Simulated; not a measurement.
# LiMnAs (P4/nmm): notebook

One crystal, LiMnAs, is run at these levels: RPBE; tasks: single point, equation of state.

Program: an electronic-structure code. These are calculated values, not measurements. Logs are shortened: lines on timing, memory, paths and dates and some standing lists are left out, and cuts for length are marked.

## 1. The crystal as given

Symmetry: P4/nmm, No. 129, tetragonal system. The conventional cell has a = 4.263 Å, b = 4.263 Å, c = 6.179 Å, α = 90.00°, β = 90.00°, γ = 90.00°. As (site symmetry 4mm) has 4 Mn at 2.60 Å and 4 Li at 2.66 Å as nearest neighbours. Mn (site symmetry -4m2) has 4 As at 2.60 Å as nearest neighbours. Around Li (site symmetry -4m2) lie 4 As at 2.66 Å and 4 Li at 3.01 Å.

## 2. Single point, RPBE, collinear spin, ferromagnetic start, 17.59 Å³/atom (volume scaled by 0.94)

Input file input.yaml:

```yaml
crystal:
  lattice:
    - [4.1759755815, 0.0, 0.0]
    - [0.0, 4.1759755815, 0.0]
    - [0.0, 0.0, 6.0528625658]
  atoms:
    - { symbol: As, position: [0.5, 0.0, 0.242] }
    - { symbol: As, position: [0.0, 0.5, 0.758] }
    - { symbol: Mn, position: [0.5, 0.5, 0.0], spin: 4.0 }
    - { symbol: Mn, position: [0.0, 0.0, 0.0], spin: 4.0 }
    - { symbol: Li, position: [0.5, 0.5, 0.5] }
    - { symbol: Li, position: [0.0, 0.0, 0.5] }
hamiltonian:
  xc: rpbe
  pseudopotentials: { kind: paw }
magnetization:
  spin_polarized: true
kpoints:
  mp_grid: { grid: [6, 6, 5] }
scf:
  occupations: { method: fermi_dirac, width: 0.05 }
output:
  forces: true
  stress: true
  eigenvalues: true
```

Potentials or basis: built-in PAW.

Started as:

```console
> dft run input.yaml --threads 2 --pin off --max-ram 5120MiB --backend cpu --events-out ev --progress --plain --runs-dir out
```

The program printed:

```text
Warning: RAYON_NUM_THREADS=2 ignored (pool sized by the plan → 2); use --threads N
Engine: dft, x86_64-unknown-linux-gnu
Pseudopotentials: kind: paw
Pseudopotential: As, paw, valence charge 15, recommended cutoff 420 eV (normal), As.paw
Pseudopotential: Mn, paw, valence charge 15, recommended cutoff 420 eV (normal), Mn.paw
Pseudopotential: Li, paw, valence charge 3, recommended cutoff 420 eV (normal), Li.paw
Functional definition: RPBE
  parameter kappa = 0.804
  parameter beta = 0.06672455060314922
  exchange = rpbe_x(kappa = kappa, mu = beta*pi^2/3)
  correlation = pbe_c(beta = beta)
Crystal: 6 atoms, lattice volume = 105.554 Å³
Basis set: ecut = 420 eV, 2061 PW (Γ), exchange–correlation on 60×60×90 points (8 copies of the dense FFT grid, shifted against one another)
Bands: 45, of which v1, the nominal top of the filled ones, is band 33 counted from 1 (32 counted from 0)
Symmetry: 16 space group operations
Space group: P4/nmm (ITA 129), of the structure as read, at distance tolerance 4.7e-5 Å
Magnetic group: BNS 129.411 (UNI 1071), of the structure as read, at distance tolerance 4.7e-5 Å
k-points: 30 of 180
Non-local potential: As, projectors of the file, l = 0: 2, l = 1: 2, l = 2: 3, l = 3: 1
Non-local potential: Mn, projectors of the file, l = 0: 3, l = 1: 2, l = 2: 3, l = 3: 1
Non-local potential: Li, projectors of the file, l = 0: 3, l = 1: 2, l = 2: 1
PAW form: soft (Blöchl's): semilocal exchange-correlation on the pseudo side does not see the compensation charge
PAW frozen core: As, regenerated for the run's functional, and the local potential with it (the file was generated under x = pbe(κ = 0.804, μ = 0.2195149727645171), c = pbe(β = 0.06672455060314922))
PAW frozen core: Mn, regenerated for the run's functional, and the local potential with it (the file was generated under x = pbe(κ = 0.804, μ = 0.2195149727645171), c = pbe(β = 0.06672455060314922))
PAW one-centre angular grid: As, 590 points (default); XC on 64 Gauss nodes
PAW one-centre angular grid: Mn, 590 points (default); XC on 64 Gauss nodes
PAW one-centre angular grid: Li, 110 points (default); XC on 64 Gauss nodes
Initial density: superposition of atomic densities (chi_scale 0.1, normalization cell, long waves kept (reshape's long-wave potential 0.03 eV rms))
Starting moments: Σ|m| = 8 μB on 2 of 6 sites
Initial wavefunctions: pseudopotential atomic-orbital guess
Functional: x = rpbe, c = pbe(β = 0.06672455060314922)
SCF iter   1: F=—  HF=-17942.914299 eV  |F-HF|=—  |Δ(HF+E_count)|=         —  Δρ=4.77e-2 (↑4.77e-2 ↓3.19e-2)  dr2=5.85e0  dr2_m=1.23e-1  M=7.823 μB ∫|m|=8.067 μB  β_m=0.30  ethr=3.10e-3  ⟨swp⟩=5.7  Hψ=9162  notcnv=0  defer=3
Mixer restart at iter 1: flushing history
preconditioner: auto → Kerker (q_TF=auto, 2.523 Å⁻¹)  [metal: Δε(μ)=0.025 eV  Ē_g=7.459 eV  σ=0.050 eV  W_gap=0.12  n_scr=28 (ndim 8)  ℏωp=18.4 eV  f_vac=0.000  D(μ)=4.21/eV (n_scr^D=36)]
spin=Collinear: Kerker preconditioning applied to the charge; magnetization (m = ρ↑ − ρ↓) channel mixes plain (no charge-response kernel on spin).
SCF iter   2: F=—  HF=-17943.407663 eV  |F-HF|=—  |Δ(HF+E_count)|=   4.93e-1  Δρ=2.07e-2 (↑1.80e-2 ↓2.07e-2)  dr2=1.69e0  dr2_m=2.35e-2  M=7.702 μB ∫|m|=7.977 μB  β_m=0.41  ethr=3.10e-3  ⟨swp⟩=2.8  Hψ=4846  notcnv=0  defer=239
SCF iter   3: F=—  HF=-17943.792565 eV  |F-HF|=—  |Δ(HF+E_count)|=   3.85e-1  Δρ=1.12e-2 (↑6.96e-3 ↓1.12e-2)  dr2=4.16e-1  dr2_m=2.48e-2  M=7.613 μB ∫|m|=7.924 μB  β_m=0.69  ethr=2.56e-3  ⟨swp⟩=2.1  Hψ=3741  notcnv=0  defer=244
SCF iter   4: F=—  HF=-17943.765057 eV  |F-HF|=—  |Δ(HF+E_count)|=   2.75e-2  Δρ=4.61e-3 (↑4.33e-3 ↓4.61e-3)  dr2=7.00e-2  dr2_m=6.50e-4  M=7.647 μB ∫|m|=7.993 μB  β_m=0.84  ethr=6.30e-4  ⟨swp⟩=3.0  Hψ=4389  notcnv=0  defer=235
SCF iter   5: F=—  HF=-17943.797537 eV  |F-HF|=—  |Δ(HF+E_count)|=         —  Δρ=1.74e-3 (↑1.74e-3 ↓1.54e-3)  dr2=1.02e-2  dr2_m=1.67e-3  M=7.737 μB ∫|m|=8.074 μB  β_m=0.84  ethr=1.06e-4  ⟨swp⟩=2.4  Hψ=4654  notcnv=0  defer=233
Mixer restart at iter 5: flushing history
SCF iter   6: F=—  HF=-17943.798366 eV  |F-HF|=—  |Δ(HF+E_count)|=   8.29e-4  Δρ=1.01e-3 (↑7.68e-4 ↓1.01e-3)  dr2=5.01e-3  dr2_m=5.36e-5  M=7.748 μB ∫|m|=8.087 μB  β_m=0.92  ethr=1.54e-5  ⟨swp⟩=2.1  Hψ=3744  notcnv=0  defer=233
SCF iter   7: F=—  HF=-17943.800121 eV  |F-HF|=—  |Δ(HF+E_count)|=   1.76e-3  Δρ=1.56e-3 (↑1.56e-3 ↓4.18e-4)  dr2=3.27e-3  dr2_m=5.40e-4  M=7.769 μB ∫|m|=8.107 μB  β_m=0.81  ethr=7.60e-6  ⟨swp⟩=2.0  Hψ=4981  notcnv=0  defer=233
SCF iter   8: F=—  HF=-17943.800019 eV  |F-HF|=—  |Δ(HF+E_count)|=   1.02e-4  Δρ=2.65e-4 (↑1.55e-4 ↓2.65e-4)  dr2=1.50e-4  dr2_m=2.54e-5  M=7.770 μB ∫|m|=8.109 μB  β_m=0.90  ethr=4.95e-6  ⟨swp⟩=2.0  Hψ=3772  notcnv=0  defer=236
SCF iter   9: F=—  HF=-17943.800197 eV  |F-HF|=—  |Δ(HF+E_count)|=   1.78e-4  Δρ=1.44e-4 (↑9.83e-5 ↓1.44e-4)  dr2=5.36e-5  dr2_m=8.85e-6  M=7.766 μB ∫|m|=8.105 μB  β_m=0.95  ethr=2.27e-7  ⟨swp⟩=2.0  Hψ=4088  notcnv=0  defer=236
SCF iter  10: F=—  HF=-17943.800230 eV  |F-HF|=—  |Δ(HF+E_count)|=   3.30e-5  Δρ=1.14e-4 (↑1.14e-4 ↓4.29e-5)  dr2=1.53e-5  dr2_m=2.22e-6  M=7.763 μB ∫|m|=8.102 μB  β_m=0.95  ethr=8.12e-8  ⟨swp⟩=2.0  Hψ=4110  notcnv=0  defer=237
SCF iter  11: F=—  HF=-17943.800232 eV  |F-HF|=—  |Δ(HF+E_count)|=   2.25e-6  Δρ=3.06e-5 (↑1.47e-5 ↓3.06e-5)  dr2=1.83e-6  dr2_m=1.15e-7  M=7.765 μB ∫|m|=8.104 μB  β_m=0.97  ethr=2.32e-8  ⟨swp⟩=2.1  Hψ=4205  notcnv=0  defer=237
SCF iter  12: F=—  HF=-17943.800234 eV  |F-HF|=—  |Δ(HF+E_count)|=   1.30e-6  Δρ=4.66e-6 (↑3.85e-6 ↓4.66e-6)  dr2=1.02e-7  dr2_m=2.87e-9  M=7.765 μB ∫|m|=8.105 μB  β_m=0.99  ethr=2.77e-9  ⟨swp⟩=2.0  Hψ=3813  notcnv=0  defer=237
SCF iter  13: F=-17943.800234 eV  HF=-17943.800234 eV  |F-HF|=1.06e-8  |Δ(HF+E_count)|=   1.67e-7  Δρ=2.50e-6 (↑2.50e-6 ↓9.31e-7)  dr2=1.55e-8  dr2_m=8.88e-10  M=7.765 μB ∫|m|=8.105 μB  ethr=1.52e-10  ⟨swp⟩=8.4  Hψ=11716  notcnv=0
SCF 1 converged in 13 iterations: F = -17943.800234 eV  dr2 = 1.55e-8
WARN: an SCF from antiferromagnetic starting moments (0.00, 0.00, -4.00, 4.00, 0.00, 0.00 Bohr magnetons, atom by atom) was not made, by what the run has read of turns of its moments that order reads lower: the deck asks for what bars it, or types moments that do (magnetization.spin_polarized, in the input reference, names some of the keys), or the run goes by scf.lower_state_search: light, the default, which as a rule tries one only behind a close that has lost an order of both signs, or on which an open d or half-filled 4f shell of a PAW file has lost a moment that was set nearer to Hund's than to what is left; or, under a Hubbard U, one that names an f shell that the input leaves bare beside given moments, or a larger moment for a shell of low spin that is given one. standard, with a start from the atoms, tries one behind each close (in a relaxation, ahead of its steps or at their end). To set out from that order, type those moments (crystal.atoms[].spin; where shells were raised to Hund's moment, beside crystal.symmetry.detect: false) under scf.lower_state_search: light. The bands of the close that named these starting moments, or of the one ahead of a search that led to it (under cold or Methfessel-Paxton smearing those of the Gaussian ahead of it) read a cost of -594.55 meV for the turn to them, carried on from a small turn (-594.55 by the pairs of d shells alone)
SCF converged after 13 iterations
Magnetization: 7.7654 μB (36.8827 up, 29.1173 down)
Absolute magnetization: 8.1059 μB (∫|ρ↑−ρ↓|, with the PAW one-centre terms)
Spin contamination: 0.2031 ħ² per cell (⟨S²⟩ above its minimum at these occupations)
Per-site moments (μB) at R_I (Å): [(-0.05199701803639064, 1.0521023185992204), (-0.051997018036390896, 1.0521023185992204), (3.5614024468626453, 1.0521023185992204), (3.5614024468626453, 1.0521023185992204), (0.03064546249680561, 1.07554246906407), (0.03064546249680598, 1.07554246906407)]
Free energy (F): -17943.800234 eV
Harris-Foulkes:  -17943.800234 eV  (|F-HF|=1.06e-8)
Internal energy: -17943.770481 eV  (E = F + TS)
E sigma→0 (E₀):  -17943.785358 eV
Entropy (-TS):   -0.029752 eV (-4.959 meV/atom)
Fermi energy:    8.946122 eV
--- Per-component energies (eV) ---
  E_band       = -1297.824766
  E_kinetic    = 854.912584
  E_local      = -9799.270260  (includes V_loc(G=0)·N_el)
  E_nonlocal   = -913.316970
  E_hartree    = 4602.255918
  E_xc         = -405.044041
  E_vxc        = -473.148439  (∫ρ·V_xc dr)
  E_paw        = -6345.147999  (= ΣΔE_a)
  E_vpaw       = -171.525922  (= ΣTr[D̂ρ^β])
  E_aug_tail   = 0.000044  (compensation charges beyond the density's cutoff)
  E_ewald      = -5937.592073
  E_core_change = -0.567685  (= ΣΔE_core)
  E_smearing   = -0.029752  (= −TS)
  E_closure    = -0.000000  (closes the sum)
  Σ components = -17943.800234   (vs F -17943.800234, Δ=0.00e0)
--- Forces (eV/Å), atoms counted from 1 ---
  atom   1  As     0.00000000     0.00000000    -0.31432009
  atom   2  As     0.00000000     0.00000000     0.31432009
  atom   3  Mn     0.00000000     0.00000000     0.00000000
  atom   4  Mn     0.00000000     0.00000000    -0.00000000
  atom   5  Li     0.00000000     0.00000000    -0.00000000
  atom   6  Li     0.00000000     0.00000000     0.00000000
  max |Σ_I F_I| component: 6.94e-17 eV/Å
--- Stress (GPa, compression-positive) ---
        2.098750       0.000000       0.000000
        0.000000       2.098750       0.000000
        0.000000       0.000000       2.028948
  P = ⅓ Tr σ = 2.0755 GPa (20.755 kbar)
--- Band table (eV; the first three rows and the last of 60) ---
  k-point 0 ↑: bands = ["-72.3107", "-72.3004", "-41.2250", "-41.2131", "-40.9174", "-40.9174", "-40.8596", "-40.8596", "-37.6024", "-37.5838", "-26.3131", "-26.3123", "-26.3114", "-26.3114", "-26.3109", "-26.3109", "-26.3001", "-26.3000", "-26.2969", "-26.2964", "-2.8996", "-1.7842", "3.7455", "4.8193", "5.0354", "5.0354", "5.6937", "5.8057", "5.8057", "6.4437", "6.8130", "7.2108", "7.4213", "7.4213", "7.9428", "9.3579", "10.2339", "10.2339", "10.6190", "11.4281", "12.3848", "12.6532", "12.7923", "12.7923", "17.8843"]
[... 3 lines left out ...]
```

Run time: 9.8 s. Hardware: 2 threads of AMD EPYC 7B13 (Zen 3), shared host; peak memory 0.61 GiB.

Results:

```
Free energy            : -17943.8002 eV
Pressure               : 2.1 GPa
Largest force          : 0.314 eV/Å
Band gap on the k mesh : none (metal or under the smearing width)
Net moment             : 7.77 μB per cell
Absolute moment        : 8.11 μB per cell
Site moments           : As -0.05; Mn +3.56; Li +0.03 μB
```

Caveat: the magnetic or orbital state may not be the lowest; only a ferromagnetic start was run, and an antiferromagnetic order may lie lower in energy; the PAW data sets come from PBE, with cores solved anew for the run's functional, which leaves a small shift of forces and pressure.

## 3. Single point, RPBE, collinear spin, ferromagnetic start, 17.97 Å³/atom (volume scaled by 0.96)

Edit input.yaml of step 2 so:

```diff
@@ -2,5 +2,5 @@
   lattice:
-    - [4.1759755815, 0.0, 0.0]
-    - [0.0, 4.1759755815, 0.0]
-    - [0.0, 0.0, 6.0528625658]
+    - [4.2053848291, 0.0, 0.0]
+    - [0.0, 4.2053848291, 0.0]
+    - [0.0, 0.0, 6.0954897629]
   atoms:
@@ -25 +25,5 @@
   eigenvalues: true
+  write_density: true
+  write_potential: true
+  elf: true
+  volumetric_format: npy
```

Potentials or basis: built-in PAW.

Started as:

```console
> dft run input.yaml --threads 2 --pin off --max-ram 5120MiB --backend cpu --events-out ev --progress --plain --runs-dir out
```

Wall time 11 s (2 threads of AMD EPYC 7B13 (Zen 3), shared host); peak memory 0.62 GiB.

The run converged. Its results:

```yaml
Free_energy: -17943.8238 eV
Pressure: 1.3 GPa
Largest_force: 0.327 eV/Å
Band_gap_on_the_k_mesh: none (metal or under the smearing width)
Net_moment: 7.98 μB per cell
Absolute_moment: 8.29 μB per cell
Site_moments: As -0.05; Mn +3.65; Li +0.03 μB
```

Caveat: the magnetic or orbital state may not be the lowest; only a ferromagnetic start was run, and an antiferromagnetic order may lie lower in energy; the PAW data sets come from PBE, with cores solved anew for the run's functional, which leaves a small shift of forces and pressure.

## 4. Single point, RPBE, collinear spin, ferromagnetic start, 18.34 Å³/atom (volume scaled by 0.98)

Edit input.yaml of step 3 so:

```diff
@@ -2,5 +2,5 @@
   lattice:
-    - [4.2053848291, 0.0, 0.0]
-    - [0.0, 4.2053848291, 0.0]
-    - [0.0, 0.0, 6.0954897629]
+    - [4.2343883997, 0.0, 0.0]
+    - [0.0, 4.2343883997, 0.0]
+    - [0.0, 0.0, 6.1375289518]
   atoms:
@@ -25,5 +25 @@
   eigenvalues: true
-  write_density: true
-  write_potential: true
-  elf: true
-  volumetric_format: npy
```

Started as:

```console
> dft run input.yaml --threads 2 --pin off --max-ram 5120MiB --backend cpu --events-out ev --progress --plain --runs-dir out
```

It took 10 s on 2 threads of AMD EPYC 7B13 (Zen 3), shared host; peak memory 0.62 GiB.

Results (log left out):

```yaml
Free_energy: -17943.8386 eV
Pressure: 0.8 GPa
Largest_force: 0.313 eV/Å
Band_gap_on_the_k_mesh: none (metal or under the smearing width)
Net_moment: 8.25 μB per cell
Absolute_moment: 8.52 μB per cell
Site_moments: As -0.04; Mn +3.75; Li +0.03 μB
```

Caveat: the magnetic or orbital state may not be the lowest; only a ferromagnetic start was run, and an antiferromagnetic order may lie lower in energy; the PAW data sets come from PBE, with cores solved anew for the run's functional, which leaves a small shift of forces and pressure.

## 5. Single point, RPBE, collinear spin, ferromagnetic start, 18.72 Å³/atom

Edit input.yaml of step 4 so:

```diff
@@ -2,5 +2,5 @@
   lattice:
-    - [4.2343883997, 0.0, 0.0]
-    - [0.0, 4.2343883997, 0.0]
-    - [0.0, 0.0, 6.1375289518]
+    - [4.263, 0.0, 0.0]
+    - [0.0, 4.263, 0.0]
+    - [0.0, 0.0, 6.179]
   atoms:
```

Started as:

```console
> dft run input.yaml --threads 2 --pin off --max-ram 5120MiB --backend cpu --events-out ev --progress --plain --runs-dir out
```

Run time: 8.6 s. Hardware: 2 threads of AMD EPYC 7B13 (Zen 3), shared host; peak memory 0.62 GiB.

It converged, with:

| Quantity | Value |
| --- | --- |
| Free energy | -17943.8463 eV |
| Pressure | 0.2 GPa |
| Largest force | 0.308 eV/Å |
| Band gap on the k mesh | none (metal or under the smearing width) |
| Net moment | 8.46 μB per cell |
| Absolute moment | 8.70 μB per cell |
| Site moments | As -0.03; Mn +3.83; Li +0.03 μB |

Caveat: the magnetic or orbital state may not be the lowest; only a ferromagnetic start was run, and an antiferromagnetic order may lie lower in energy; the PAW data sets come from PBE, with cores solved anew for the run's functional, which leaves a small shift of forces and pressure.

## 6. Single point, RPBE, collinear spin, ferromagnetic start, 19.09 Å³/atom (volume scaled by 1.02)

Edit input.yaml of step 5 so:

```diff
@@ -2,5 +2,5 @@
   lattice:
-    - [4.263, 0.0, 0.0]
-    - [0.0, 4.263, 0.0]
-    - [0.0, 0.0, 6.179]
+    - [4.2912326109, 0.0, 0.0]
+    - [0.0, 4.2912326109, 0.0]
+    - [0.0, 0.0, 6.2199217224]
   atoms:
```

Potentials or basis: built-in PAW.

Started as:

```console
> dft run input.yaml --threads 2 --pin off --max-ram 5120MiB --backend cpu --events-out ev --progress --plain --runs-dir out
```

It took 9.1 s on 2 threads of AMD EPYC 7B13 (Zen 3), shared host; peak memory 0.62 GiB.

Results (log left out):

```
Free energy            : -17943.8450 eV
Pressure               : -0.4 GPa
Largest force          : 0.313 eV/Å
Band gap on the k mesh : none (metal or under the smearing width)
Net moment             : 8.62 μB per cell
Absolute moment        : 8.83 μB per cell
Site moments           : As -0.02; Mn +3.90; Li +0.04 μB
```

Caveat: the magnetic or orbital state may not be the lowest; only a ferromagnetic start was run, and an antiferromagnetic order may lie lower in energy; the PAW data sets come from PBE, with cores solved anew for the run's functional, which leaves a small shift of forces and pressure.

## 7. Single point, RPBE, collinear spin, ferromagnetic start, 19.46 Å³/atom (volume scaled by 1.04)

Edit input.yaml of step 6 so:

```diff
@@ -2,5 +2,5 @@
   lattice:
-    - [4.2912326109, 0.0, 0.0]
-    - [0.0, 4.2912326109, 0.0]
-    - [0.0, 0.0, 6.2199217224]
+    - [4.3190985385, 0.0, 0.0]
+    - [0.0, 4.3190985385, 0.0]
+    - [0.0, 0.0, 6.2603119562]
   atoms:
@@ -25 +25,5 @@
   eigenvalues: true
+  write_density: true
+  write_potential: true
+  elf: true
+  volumetric_format: npy
```

Started as:

```console
> dft run input.yaml --threads 2 --pin off --max-ram 5120MiB --backend cpu --events-out ev --progress --plain --runs-dir out
```

It took 11 s on 2 threads of AMD EPYC 7B13 (Zen 3), shared host; peak memory 0.63 GiB.

It converged, with:

- Free energy: -17943.8352 eV
- Pressure: -1.0 GPa
- Largest force: 0.306 eV/Å
- Band gap on the k mesh: none (metal or under the smearing width)
- Net moment: 8.80 μB per cell
- Absolute moment: 8.98 μB per cell
- Site moments: As -0.01; Mn +3.96; Li +0.04 μB

Caveat: the magnetic or orbital state may not be the lowest; only a ferromagnetic start was run, and an antiferromagnetic order may lie lower in energy; the PAW data sets come from PBE, with cores solved anew for the run's functional, which leaves a small shift of forces and pressure.

## 8. Single point, RPBE, collinear spin, ferromagnetic start, 19.84 Å³/atom (volume scaled by 1.06)

Edit input.yaml of step 7 so:

```diff
@@ -2,5 +2,5 @@
   lattice:
-    - [4.3190985385, 0.0, 0.0]
-    - [0.0, 4.3190985385, 0.0]
-    - [0.0, 0.0, 6.2603119562]
+    - [4.346609462, 0.0, 0.0]
+    - [0.0, 4.346609462, 0.0]
+    - [0.0, 0.0, 6.3001876297]
   atoms:
```

Started as:

```console
> dft run input.yaml --threads 2 --pin off --max-ram 5120MiB --backend cpu --events-out ev --progress --plain --runs-dir out
```

It took 11 s on 2 threads of AMD EPYC 7B13 (Zen 3), shared host; peak memory 0.64 GiB.

It converged, with:

```yaml
Free_energy: -17943.8184 eV
Pressure: -1.4 GPa
Largest_force: 0.295 eV/Å
Band_gap_on_the_k_mesh: none (metal or under the smearing width)
Net_moment: 9.00 μB per cell
Absolute_moment: 9.14 μB per cell
Site_moments: As -0.00; Mn +4.03; Li +0.04 μB
```

Caveat: the magnetic or orbital state may not be the lowest; only a ferromagnetic start was run, and an antiferromagnetic order may lie lower in energy; the PAW data sets come from PBE, with cores solved anew for the run's functional, which leaves a small shift of forces and pressure.

## 9. Equation of state, RPBE, collinear spin, ferromagnetic start

Potentials or basis: built-in PAW.

No new run: the results of the series are fitted here.

Results:

```yaml
Equilibrium_volume: "18.85 Å³/atom (rough: see the caveat)"
Bulk_modulus_at_fixed_shape_and_positions: 29 GPa (rough)
```

Energy against volume, from the lowest point:
```
volume (Å³/atom)  energy (meV/atom)
          17.592               7.68
          17.967               3.75
          18.341               1.28
          18.715               0.00
          19.090               0.21
          19.464               1.85
          19.838               4.64
```

Caveat: the potentials were made for another functional, which shifts forces and pressure; the fit is doubtful: noisy points or a state that changes with volume; the cell was scaled at fixed shape and fractional positions, which overstates the stiffness of a crystal with free parameters, most of all of layers and chains.
